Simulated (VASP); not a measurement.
# TlCl: single point with PBE+D3(BJ)

TlCl:

```
Tl Cl
1.0
     3.99603   -0.11753    0.00000
    -0.11753    3.99603    0.00000
     0.00000    0.00000    3.91768
Tl Cl
1 1
Direct
  0.00000 0.00000 0.00000
  0.50000 0.50000 0.50000
```

The cell isn't the ideal one: engineering shear strain xy -0.0600, equal normal strain along x and y +0.0200.

```
Program             : VASP 6.6.1
Task                : single point
Functional          : PBE
Dispersion          : D3(BJ)
Potentials or basis : VASP PAW PBE potentials, release 64 (Tl_d, Cl)
Cutoff              : 520 eV
k mesh              : 8 × 8 × 8
Occupations         : gaussian, width 0.05 eV
Spin                : no spin polarisation
```

| Property | Result |
| --- | --- |
| Pressure | -1.7 GPa |
| Band gap on the k mesh | 2.21 eV, indirect (least direct gap 2.26 eV) |
| Dispersion energy per atom | -0.263 eV |

Stress tensor (GPa, compression positive):
```
-1.86  0.24  0.00
 0.24 -1.86  0.00
 0.00  0.00 -1.29
```

Levels at points of the mesh, in eV from the valence-band top:
```tsv
k point	band 8	band 9	band 10	band 11	band 12	band 13
(0.00, 0.00, 0.00)	-1.26	-1.06	-1.05	7.15	7.51	7.55
(0.50, 0.00, 0.00)	-0.82	-0.72	0.00	2.32	6.32	6.65
(0.50, 0.50, 0.00)	-2.38	-2.35	-0.68	4.59	5.05	8.14
(0.00, 0.00, 0.50)	-0.83	-0.75	-0.05	2.21	6.29	6.62
(0.50, 0.00, 0.50)	-2.36	-2.34	-0.75	4.66	4.81	7.95
(0.50, 0.50, 0.50)	-1.57	-1.53	-1.49	2.76	2.77	3.06
```

It took 100 s on 1 thread of AMD EPYC 7R13 Processor (Zen 3), on a shared host, peak memory 0.21 GiB.

Caveat: spin-orbit coupling is left out, which as a rule narrows the gap of such compounds by several tenths of an eV. A k mesh can miss the band edges.
